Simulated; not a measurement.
# CuO (Cc): a series of runs

Runs on CuO. Level: PBE. Tasks: single point.

Program: an electronic-structure code. These are calculated values, not measurements. Logs are shortened: lines on timing, memory, paths and dates and some standing lists are left out, and cuts for length are marked.

**1. The structure**

The structure is monoclinic, space group Cc (No. 9). The conventional cell has a = 4.689 Å, b = 3.427 Å, c = 5.132 Å, α = 90.00°, β = 99.65°, γ = 90.00°. Cu (site symmetry 1) has 4 O at 1.91 to 2.02 Å as nearest neighbours. O (site symmetry 1) is surrounded by 4 Cu at 1.91 to 2.02 Å.

**2. Single point, PBE**

File input.yaml:

```yaml
crystal:
  lattice:
    - [2.34464976, -1.71339982, 0.0]
    - [2.34464976, 1.71339982, 0.0]
    - [-0.86054991, 0.0, 5.05943948]
  atoms:
    - { symbol: Cu, position: [0.0032, 0.4968, 0.0] }
    - { symbol: Cu, position: [0.4968, 0.0032, 0.5] }
    - { symbol: O, position: [0.5714, 0.4056, 0.2537] }
    - { symbol: O, position: [0.4056, 0.5714, 0.7537] }
hamiltonian:
  xc: pbe
  pseudopotentials: { kind: paw }
kpoints:
  mp_grid: { grid: [10, 10, 5] }
scf:
  occupations: { method: fermi_dirac, width: 0.05 }
basis:
  ecutwfc: "350 eV"
output:
  forces: true
  stress: true
  eigenvalues: true
```

Potentials or basis: built-in PAW.

Command:

```
dft run input.yaml --threads 2 --pin off --max-ram 5632MiB --backend cpu --events-out ev --progress --plain --runs-dir out
```

Output:

```text
Warning: basis.ecutwfc = 350 eV is below the records' recommended 420 eV, and the density's cutoff is lower with it unless basis.ecutrho_ratio is high enough to keep the records' density cutoff: compare with a run at a higher cutoff
Warning: RAYON_NUM_THREADS=2 ignored (pool sized by the plan → 2); use --threads N
Engine: dft, aarch64-unknown-linux-gnu
Pseudopotentials: kind: paw
Pseudopotential: Cu, paw, valence charge 19, recommended cutoff 420 eV (normal), Cu.paw
Pseudopotential: O, paw, valence charge 6, recommended cutoff 420 eV (normal), O.paw
Functional definition: PBE
  parameter kappa = 0.804
  parameter beta = 0.06672455060314922
  exchange = pbe_x(kappa = kappa, mu = beta*pi^2/3)
  correlation = pbe_c(beta = beta)
Crystal: 4 atoms, lattice volume = 40.651 Å³
Basis set: ecut = 350 eV, 617 PW (Γ), exchange–correlation on 36×36×64 points (8 copies of the dense FFT grid, shifted against one another)
Bands: 30, of which v1, the nominal top of the filled ones, is band 25 counted from 1 (24 counted from 0)
Symmetry: 2 space group operations
Space group: Cc (ITA 9), of the structure as read, at distance tolerance 3.4e-5 Å
k-points: 141 of 500 (time reversal used)
Non-local potential: Cu, projectors of the file, l = 0: 3, l = 1: 2, l = 2: 3, l = 3: 1
Non-local potential: O, projectors of the file, l = 0: 2, l = 1: 2, l = 2: 1
PAW form: soft (Blöchl's): semilocal exchange-correlation on the pseudo side does not see the compensation charge
PAW one-centre angular grid: Cu, 590 points (default); XC on 64 Gauss nodes
PAW one-centre angular grid: O, 110 points (default); XC on 64 Gauss nodes
Initial density: superposition of atomic densities (neutral atoms: chi_scale 0, normalization atom), corrected by the library's trained network
Initial wavefunctions: pseudopotential atomic-orbital guess
Functional: x = pbe(κ = 0.804, μ = 0.2195149727645171), c = pbe(β = 0.06672455060314922)
SCF iter   1: F=—  HF=-14382.105221 eV  |F-HF|=—  |Δ(HF+E_count)|=         —  Δρ=7.34e-3  dr2=4.88e-3  ethr=1.77e-3  ⟨swp⟩=5.3  Hψ=14330  notcnv=0
preconditioner: auto → Kerker (q_TF=auto, 2.824 Å⁻¹)  [metal: Δε(μ)=0.018 eV  Ē_g=11.229 eV  σ=0.050 eV  W_gap=0.09  n_scr=20 (ndim 8)  ℏωp=34.0 eV  f_vac=0.000  D(μ)=2.34/eV (n_scr^D=26)]
SCF iter   2: F=—  HF=-14382.105289 eV  |F-HF|=—  |Δ(HF+E_count)|=   6.87e-5  Δρ=4.15e-3  dr2=2.20e-3  ethr=9.75e-6  ⟨swp⟩=2.0  Hψ=7744  notcnv=0
SCF iter   3: F=—  HF=-14382.105594 eV  |F-HF|=—  |Δ(HF+E_count)|=   3.04e-4  Δρ=8.73e-4  dr2=1.34e-4  ethr=4.41e-6  ⟨swp⟩=2.5  Hψ=6209  notcnv=0
SCF iter   4: F=—  HF=-14382.105532 eV  |F-HF|=—  |Δ(HF+E_count)|=   6.15e-5  Δρ=3.46e-4  dr2=4.14e-5  ethr=2.68e-7  ⟨swp⟩=2.0  Hψ=7531  notcnv=0
SCF iter   5: F=—  HF=-14382.105585 eV  |F-HF|=—  |Δ(HF+E_count)|=   5.29e-5  Δρ=1.03e-4  dr2=3.79e-6  ethr=8.28e-8  ⟨swp⟩=2.0  Hψ=6127  notcnv=0
SCF iter   6: F=—  HF=-14382.105586 eV  |F-HF|=—  |Δ(HF+E_count)|=   9.32e-7  Δρ=3.44e-5  dr2=5.34e-7  ethr=7.58e-9  ⟨swp⟩=2.1  Hψ=6649  notcnv=0
SCF iter   7: F=-14382.105586 eV  HF=-14382.105586 eV  |F-HF|=4.48e-9  |Δ(HF+E_count)|=   8.20e-8  Δρ=9.00e-6  dr2=2.87e-8  ethr=2.00e-10  ⟨swp⟩=4.4  Hψ=15377  notcnv=0
SCF 1 converged in 7 iterations: F = -14382.105586 eV  dr2 = 2.87e-8
SCF converged after 7 iterations
Free energy (F): -14382.105586 eV
Harris-Foulkes:  -14382.105586 eV  (|F-HF|=4.48e-9)
Internal energy: -14382.086427 eV  (E = F + TS)
E sigma→0 (E₀):  -14382.096006 eV
Entropy (-TS):   -0.019159 eV (-4.790 meV/atom)
Fermi energy:    12.178850 eV
--- Per-component energies (eV) ---
  E_band       = -857.374520
  E_kinetic    = 944.798275
  E_local      = -9678.840450  (includes V_loc(G=0)·N_el)
  E_nonlocal   = 881.477155
  E_hartree    = 4194.296575
  E_xc         = -324.290523
  E_vxc        = -416.301882  (∫ρ·V_xc dr)
  E_paw        = -3642.700517  (= ΣΔE_a)
  E_vpaw       = -977.105473  (= ΣTr[D̂ρ^β])
  E_aug_tail   = 0.009536  (compensation charges beyond the density's cutoff)
  E_ewald      = -6756.836478
  E_smearing   = -0.019159  (= −TS)
  E_closure    = -0.000000  (closes the sum)
  Σ components = -14382.105586   (vs F -14382.105586, Δ=0.00e0)
--- Forces (eV/Å), atoms counted from 1 ---
  atom   1  Cu    -0.63091925     0.34779224     0.24248893
  atom   2  Cu    -0.63091925    -0.34779224     0.24248893
  atom   3  O      0.63092286     0.31320882    -0.24248307
  atom   4  O      0.63092286    -0.31320882    -0.24248307
  max |Σ_I F_I| component: 1.17e-5 eV/Å
--- Stress (GPa, compression-positive) ---
        5.212038       0.000000      -1.651938
        0.000000       6.477918       0.000000
       -1.651937       0.000000       4.602211
  P = ⅓ Tr σ = 5.4307 GPa (54.307 kbar)
--- Band table (eV; the first three rows and the last of 141) ---
  k-point 0: bands = ["-100.4089", "-100.4082", "-57.9406", "-57.9403", "-57.9132", "-57.9043", "-57.4944", "-57.4940", "-7.7823", "-6.4622", "4.0161", "6.6218", "6.9829", "8.7935", "8.8753", "8.9457", "9.1353", "9.4160", "9.5015", "9.6638", "9.8687", "9.9726", "10.0559", "10.5323", "12.3884", "13.0930", "13.8518", "18.1858", "20.2844", "25.4883"]
  k-point 1: bands = ["-100.4088", "-100.4083", "-57.9406", "-57.9403", "-57.9124", "-57.9051", "-57.4944", "-57.4940", "-7.6756", "-6.6134", "4.3911", "6.7057", "7.0031", "8.1695", "8.5609", "8.6332", "9.2126", "9.3729", "9.6589", "9.7284", "9.9237", "10.1032", "10.3450", "10.4355", "12.3574", "12.9466", "14.3874", "17.6170", "21.1344", "25.5260"]
  k-point 2: bands = ["-100.4087", "-100.4085", "-57.9405", "-57.9404", "-57.9102", "-57.9074", "-57.4943", "-57.4942", "-7.3805", "-6.9783", "5.3971", "6.6854", "6.9265", "7.1885", "8.1546", "8.1958", "9.3791", "9.4624", "9.7622", "9.7914", "9.8852", "10.0757", "10.5875", "10.7068", "12.3285", "12.5942", "15.4919", "16.6198", "22.8483", "24.7882"]
  k-point 140: bands = ["-100.4073", "-100.4072", "-57.9541", "-57.9530", "-57.9085", "-57.9068", "-57.5028", "-57.5019", "-6.3941", "-6.2841", "5.3386", "5.8384", "6.5232", "6.5902", "7.0075", "7.3956", "9.3492", "9.6368", "9.9209", "9.9407", "10.4552", "10.4626", "10.8496", "10.9429", "11.4975", "12.1421", "16.8197", "17.9749", "20.8033", "21.4785"]
```

Run time: 5.9 s. Hardware: 2 threads of Arm Neoverse V1, shared host; peak memory 0.35 GiB.

What came out:

| Item | Value |
| --- | --- |
| Free energy | -14382.1056 eV |
| Pressure | 5.4 GPa |
| Largest force | 0.760 eV/Å |
| Band gap on the k mesh | none (metal or under the smearing width) |

Forces on the atoms (eV/Å):
```
Cu  -0.631  0.348  0.242
Cu  -0.631 -0.348  0.242
O    0.631  0.313 -0.242
O    0.631 -0.313 -0.242
```

Levels at points of the mesh, in eV from the Fermi level:
| k point | band 22 | band 23 | band 24 | band 25 | band 26 | band 27 | band 28 | band 29 |
| --- | --- | --- | --- | --- | --- | --- | --- | --- |
| (0.00, 0.00, 0.00) | -2.21 | -2.12 | -1.65 | 0.21 | 0.91 | 1.67 | 6.01 | 8.11 |
| (0.00, -0.50, 0.00) | -1.59 | -1.49 | -1.39 | -0.03 | 0.29 | 4.87 | 6.27 | 6.91 |
| (-0.50, -0.50, 0.00) | -2.10 | -1.66 | -1.21 | -0.65 | 1.06 | 3.34 | 7.02 | 8.51 |

Caveat: the pressure holds a Pulay correction of +7.8 GPa for the finite cutoff; the run has no spin polarisation; semilocal functionals often make such compounds metallic where correlation or magnetic order opens a gap, which also shifts bond lengths; the cutoff lies under the one recommended for these potentials. With open d or f shells a metallic result of PBE can be an artefact of self-interaction; +U or a hybrid may open a gap.

**3. Single point, PBE**

Edit input.yaml of step 2 so:

```diff
@@ -14,7 +14,5 @@
 kpoints:
-  mp_grid: { grid: [10, 10, 5] }
+  mp_grid: { grid: [17, 17, 9] }
 scf:
   occupations: { method: fermi_dirac, width: 0.05 }
-basis:
-  ecutwfc: "350 eV"
 output:
@@ -23 +21,5 @@
   eigenvalues: true
+  write_density: true
+  write_potential: true
+  elf: true
+  volumetric_format: npy
```

Potentials or basis: built-in PAW.

Command:

```
dft run input.yaml --threads 2 --pin off --max-ram 5632MiB --backend cpu --events-out ev --progress --plain --runs-dir out
```

Output:

```text
Warning: RAYON_NUM_THREADS=2 ignored (pool sized by the plan → 2); use --threads N
[... 3 set-up lines as earlier in the session ...]
[... 49 lines left out ...]
  E_closure    = -0.000000  (closes the sum)
  Σ components = -14382.318919   (vs F -14382.318919, Δ=0.00e0)
--- Forces (eV/Å), atoms counted from 1 ---
  atom   1  Cu    -0.62682337     0.34769714     0.24319577
  atom   2  Cu    -0.62682337    -0.34769714     0.24319577
  atom   3  O      0.62682508     0.31271499    -0.24319011
  atom   4  O      0.62682508    -0.31271499    -0.24319011
  max |Σ_I F_I| component: 1.13e-5 eV/Å
--- Stress (GPa, compression-positive) ---
        5.470570       0.000000      -1.700969
        0.000000       6.672747       0.000000
       -1.700974       0.000000       4.977429
  P = ⅓ Tr σ = 5.7069 GPa (57.069 kbar)
--- Band table (eV; the first three rows and the last of 693) ---
  k-point 0: bands = ["-100.3850", "-100.3843", "-57.9190", "-57.9187", "-57.8907", "-57.8817", "-57.4724", "-57.4719", "-7.7611", "-6.4371", "4.0238", "6.6318", "6.9935", "8.8056", "8.8832", "8.9529", "9.1494", "9.4279", "9.5071", "9.6786", "9.8826", "9.9885", "10.0705", "10.5488", "12.4061", "13.1111", "13.8698", "18.1955", "20.3007", "25.4863"]
  k-point 1: bands = ["-100.3849", "-100.3844", "-57.9190", "-57.9187", "-57.8904", "-57.8820", "-57.4724", "-57.4719", "-7.7276", "-6.4858", "4.1415", "6.6583", "7.0020", "8.5388", "8.7698", "8.9308", "9.2070", "9.2845", "9.6076", "9.7070", "9.9277", "10.0263", "10.1711", "10.5139", "12.3990", "13.0643", "14.0483", "17.9861", "20.5980", "25.5033"]
  k-point 2: bands = ["-100.3849", "-100.3844", "-57.9190", "-57.9187", "-57.8896", "-57.8828", "-57.4723", "-57.4720", "-7.6296", "-6.6220", "4.4824", "6.7350", "7.0139", "8.0637", "8.5201", "8.5618", "9.2423", "9.4046", "9.6882", "9.7487", "9.9365", "10.1455", "10.4100", "10.4380", "12.3663", "12.9316", "14.5126", "17.5281", "21.3074", "25.5219"]
  k-point 692: bands = ["-100.3834", "-100.3833", "-57.9322", "-57.9315", "-57.8857", "-57.8847", "-57.4805", "-57.4800", "-6.3488", "-6.2860", "5.4786", "5.7581", "6.5050", "6.5666", "7.0642", "7.2835", "9.4418", "9.5955", "9.9375", "9.9469", "10.4967", "10.5186", "10.8521", "10.9218", "11.6309", "12.0092", "17.1264", "17.7481", "20.9562", "21.3402"]
```

It took 46 s on 2 threads of Arm Neoverse V1, shared host; peak memory 0.83 GiB.

What came out:

```yaml
Free_energy: -14382.3189 eV
Pressure: 5.7 GPa
Largest_force: 0.757 eV/Å
Band_gap_on_the_k_mesh: none (metal or under the smearing width)
```

Forces on the atoms (eV/Å):
```
Cu  -0.627  0.348  0.243
Cu  -0.627 -0.348  0.243
O    0.627  0.313 -0.243
O    0.627 -0.313 -0.243
```

Levels at points of the mesh, in eV from the Fermi level:
```tsv
k point	band 21	band 22	band 23	band 24	band 25	band 26	band 27	band 28	band 29	band 30
(0.00, 0.00, 0.00)	-2.32	-2.22	-2.13	-1.66	0.20	0.91	1.67	5.99	8.10	13.28
```

Caveat: the pressure holds a Pulay correction of +0.7 GPa for the finite cutoff; the run has no spin polarisation; semilocal functionals often make such compounds metallic where correlation or magnetic order opens a gap, which also shifts bond lengths.
